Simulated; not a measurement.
**Hg3AsS4Cl (P6_3mc): the band gap by level of theory**

All numbers come from an electronic-structure code. The values are computed, non-magnetic, and not measurements.

Structure: Hg3AsS4Cl (P6_3mc) from a database of computed structures, at its r2SCAN+rVV10 minimum. The symmetry is P6_3mc (No. 186, hexagonal); conventional cell a = 7.485 Å, c = 8.936 Å, 24.09 Å³ an atom. Hg has 3 S at 2.46–2.54 Å and 2 Cl at 2.95–3.29 Å; As has 3 S at 2.28 Å; S has 3 Hg at 2.46 Å; S has 1 As at 2.28 Å and 2 Hg at 2.54 Å; Cl has 6 Hg at 2.95–3.29 Å.

```
Hg As S Cl
1.0
     7.48524    0.00000    0.00000
    -3.74262    6.48241    0.00000
     0.00000    0.00000    8.93616
Hg As S Cl
6 2 8 2
Direct
  0.49624 0.99248 0.24647
  0.50376 0.00752 0.74647
  0.99248 0.49624 0.74647
  0.50376 0.49624 0.74647
  0.49624 0.50376 0.24647
  0.00752 0.50376 0.24647
  0.00000 0.00000 0.22500
  0.00000 0.00000 0.72500
  0.33333 0.66667 0.10509
  0.70372 0.85186 0.86321
  0.85186 0.14814 0.36321
  0.14814 0.29628 0.86321
  0.29628 0.14814 0.36321
  0.66667 0.33333 0.60509
  0.14814 0.85186 0.86321
  0.85186 0.70372 0.36321
  0.66667 0.33333 0.02817
  0.33333 0.66667 0.52817
```

Relaxed lattice by functional, symmetry kept:
```csv
functional,k mesh,a (Å),c (Å),volume (Å³/atom)
PBE-D3(BJ),6×6×4,7.515,8.851,24.05
r2SCAN+rVV10,6×6×4,7.485,8.936,24.09
```

Gaps on the r2SCAN+rVV10 cell, each the least over its mesh and the special points:

| level | k mesh | gap (eV) | kind | edges | least direct gap (eV) |
| --- | --- | --- | --- | --- | --- |
| PBE+SOC | 6×6×4 | 1.40 | indirect | K → Γ–A (0.54) | 1.82 |
| r2SCAN | 6×6×4 | 1.69 | indirect | K → Γ–A (0.54) | 2.14 |
| HSE06 | 3×3×2 | 2.26 | indirect | K → Γ–A (0.54) | 2.73 |
| PBE0 | 3×3×2 | 2.92 | indirect | K → Γ–A (0.54) | 3.41 |

Wave cutoffs: 420 eV, 500 eV (r2SCAN).
Points off the special ones are mesh points or PBE's searched band edges, reused at the other levels. PBE's own run along the path (1.40 eV) came before the search for the edges and missed one, so it isn't listed.

With HSE06 the valence top lies at K and the conduction bottom at Γ–A (0.54 of the way from Γ), 2.26 eV higher; the smallest vertical gap, at Γ, is 2.73 eV.

Among these functionals the gap stays indirect.

r2SCAN (ground state on 6×6×2): ε∞: 7.83 along x and y, 5.16 along z. Born charges, averaged over directions: Hg +2.45, As +1.92, S -1.85 to -1.83, Cl -1.92 e. The program notes that the ground state's band table doesn't vouch for all the bands that the response reads.

Only the levels marked +SOC include spin-orbit coupling.

The meshes of the hybrids are coarse, so their gaps aren't converged to the digits shown.

Run times: 8 timed runs behind this (inputs of 18 atoms) took 10 s to 3.4 min of wall time each (median 35 s), on one NVIDIA H100 GPU, with 4 threads of AMD EPYC 7R13 (Zen 3). Of these: r2SCAN single point, 10 s; PBE band structure, 13 s; r2SCAN+rVV10 relaxation, 34 s; PBE-D3(BJ) relaxation, 36 s; PBE0 single point, 75 s; HSE06 single point, 84 s. Each time covers all that its run computed. The hosts were shared, and the program was a development build.
